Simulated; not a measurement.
**Field gradients at the nuclei in Y2MgSe4**

The cell is a computed structure from the Materials Project (it need not be an observed phase), atoms as given.

Space group I-42d (No. 122); a = 8.6072, c = 8.9390 Å.

```csv
site,Wyckoff,site symmetry,x,y,z
Y,8d,.2.,0.1314,0.2500,0.6250
Mg,4a,-4..,0.0000,0.0000,0.0000
Se,16e,1,0.0661,0.1958,0.3121
```

One atom of each set is listed; the run and its k-mesh use a cell of 14 atoms with edges of 7.55, 7.55, 7.55 Å.

Method: Kohn–Sham DFT, PBE, plane waves and PAW, scalar-relativistic, 420 eV cutoff, Γ-centred 5×5×5 k-points, Fermi–Dirac smearing 0.02 eV.

C_Q = eQV_zz/h, which is 24.18 MHz for Q = 1 b and V_zz = 10²¹ V/m²; η = (V_xx − V_yy)/V_zz.

Mg-25: I = 5/2, Q = 199.4 mb. Q values from Pyykkö, Mol. Phys. 116, 1328 (2018).

Task: Give the quadrupolar parameters of the distinct sites.

Result: 

| site | atoms | first shell | V_xx, V_yy, V_zz (10²¹ V/m²) | η | C_Q (MHz) |
| --- | --- | --- | --- | --- | --- |
| Y | 4 | 8 Se at 2.83–3.28 Å | -3.25, -4.99, 8.24 | 0.21 | – |
| Mg | 2 | 4 Se at 2.74 Å; also 4 Se at 3.31 Å | -0.95, -0.95, 1.90 | 0.00 | 9.18 |
| Se | 8 | 2 Mg at 2.74–3.31 Å, 4 Y at 2.83–3.28 Å | 1.54, 5.57, -7.10 | 0.57 | – |

An axis of threefold or higher order runs through Mg, so V_zz lies along it and η is zero.

Y, Se have no stable isotope with a ground-state quadrupole moment in the table, so no C_Q is given.

Without spin–orbit coupling (the program notes it for Y) the gradients can shift by some per cent, and by up to a factor of two, as the program warns.

Hardware: 1 thread of Arm Neoverse V2 (aarch64; 8 cores open to the job, memory cap 2.5 GiB, no GPU), a shared host with a load of 0.6 a core. Wall time 2 min, CPU time 2 min, peak memory 0.87 GiB.
